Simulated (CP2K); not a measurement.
Crystal: BaH2.

```
Ba H
1.0
     4.46203    0.00000    0.00000
    -2.23101    3.86423    0.00000
     0.00000    0.00000    6.05529
Ba H
2 4
Cartesian
  0.0000 2.5762 1.5138
  2.2310 1.2881 4.5415
  0.0000 0.0000 0.0000
  0.0000 0.0000 3.0276
  2.2310 1.2881 1.5138
  0.0000 2.5762 4.5415
```

The cell comes from a database or a generator and needn't be the stable form of this composition.

Base run:

* Program: CP2K 2026.2
* Functional: HLE17
* Potentials or basis: POTENTIAL_UZH Ba GTH-PBE-q10, H GTH-PBE-q1; DZVP-MOLOPT-PBE-GTH basis
* Density cutoff: 10885 eV
* k mesh: 7 × 7 × 5
* Occupations: fermi-dirac, width 0.05 eV
* Spin: no spin polarisation

Its results: pressure -3.6 GPa.

The run is repeated on the same cell with these changes: functional from HLE17 to PBEsol. What comes out?

Pressure -1.4 GPa.

Caveats: the potentials were made for another functional, which shifts forces and pressure; the basis of atomic orbitals isn't converged, which shifts pressures, moduli and gaps; the potentials were made for a functional far from this one (some runs).

Wall times with 6 atoms in the input: PBEsol band structure, 16 s; HLE17 band structure, 35 s. They ran on 4 MPI ranks of Arm Neoverse V1. Launch command: `OMP_NUM_THREADS=1 mpirun -n 4 cp2k.psmp -i bah2_bands.inp -o bah2_bands.out`. This isn't a like-for-like benchmark. The hosts were shared with other jobs.
